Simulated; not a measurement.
Runs of the program on Pa. Symmetry: I4/mmm, No. 139, tetragonal system. The conventional cell has a = 3.925 Å, b = 3.925 Å, c = 3.238 Å, α = 90.00°, β = 90.00°, γ = 90.00°. Pa (site symmetry 4/mmm) has 10 Pa at 3.21 to 3.24 Å as nearest neighbours.

```csv
task,level,potentials or basis,spin,U,cell,k mesh,cutoff (eV),smearing,hubbard projectors,double counting,gap on the mesh (eV),pressure (GPa)
relaxation of cell and atoms,B3LYP,built-in PAW,off,-,relaxed,7 × 7 × 7,420,fermi-dirac 0.15 eV,-,-,none,0.0
projected density of states,LDA,built-in PAW earlier set,off,-,as given,11 × 11 × 11,710,fermi-dirac 0.05 eV,-,-,none,-8.0
electron localisation function,exchange-only PBE,built-in PAW,"SOC, no magnetisation",-,as given,11 × 11 × 11,420,fermi-dirac 0.05 eV,-,-,none,(a)
computed Hubbard U,r2SCAN+U,built-in PAW,off,Pa f U = 6 eV,as given,7 × 7 × 7,500,methfessel-paxton 0.1 eV,all-electron-ortho-atomic,fll (the default),-,3.6
```

Q: Fill in the values left out.

A: (a) 19.4.

Caveats: the PAW data sets come from PBE, with cores solved anew for the run's functional, which leaves a small shift of forces and pressure; spin-orbit coupling is left out, which moves the levels of the heavy elements (some runs); the magnetic or orbital state may not be the lowest (some runs); the plane-wave basis is chosen anew once the cell has moved, so the energies of steps on either side of that aren't comparable (some runs); so large a pressure means that the cell lies far from this level's equilibrium, or that cutoff or potentials fall short (some runs); the U is typed as a test and isn't derived for this compound (some runs).

A k mesh can miss the band edges, and rows without SOC leave out spin-orbit coupling on Pa.

A gap of «none» marks a metal or a gap under the smearing width.

The runs don't all hold the same shells in valence.

Runs at the PBE level aren't shown here.

Time and hardware: 4 timed runs behind this took 12 s to 2.5 min of wall time each, on 2 threads of Arm Neoverse V1. For example: B3LYP cell relaxation, 2.5 min. Launch command: `dft run input.yaml --threads 2 --pin off --max-ram 5120MiB --backend cpu --events-out ev --progress --plain --runs-dir out`. The hosts were shared, so the times are rough. The program was a development build.
